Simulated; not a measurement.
Property card for NiSbSe

Method: DFT PBE, scalar-relativistic, plane waves, PAW.

Settings: cutoff 420 eV, Γ-centred mesh 6×6×6 on the computed 12-atom cell, Gaussian smearing of 0.10 eV; no spin polarisation.

The structure is relaxed at this level of theory with its symmetry kept. Whether it is the stable form of this composition wasn't checked.

```
Ni Sb Se
1.0
     6.13205    0.00000    0.00000
     0.00000    6.13205    0.00000
     0.00000    0.00000    6.13205
Ni Sb Se
4 4 4
Direct
  0.99069 0.99069 0.99069
  0.50931 0.00931 0.49069
  0.49069 0.50931 0.00931
  0.00931 0.49069 0.50931
  0.63096 0.63096 0.63096
  0.86904 0.36904 0.13096
  0.13096 0.86904 0.36904
  0.36904 0.13096 0.86904
  0.37541 0.37541 0.37541
  0.12459 0.62459 0.87541
  0.87541 0.12459 0.62459
  0.62459 0.87541 0.12459
```

(1) Formation energy from the elements' standard states (uncorrected)?

(2) Density of states at the Fermi level?

(3) Löwdin character within 0.5 eV of the Fermi level?

(4) Bulk modulus?

(5) Its pressure derivative?

Spin-orbit coupling is left out, which matters for the bands of heavy elements. Spin polarisation was left out, and a magnetic state may lie lower.

A ferromagnetic start lost its moments in a first run, so spin was left out; other magnetic orders weren't tried.

Answers

(1) -0.293 eV/atom.

(2) 6.61 states/eV per cell.

(3) Ni 3d 47 %, Se 4p 21 %, Sb 5p 20 %.

(4) 90 GPa.

(5) 5.0.

Cost: 8 runs of about 39 core-minutes in all, on Arm Neoverse V2 (shared hosts).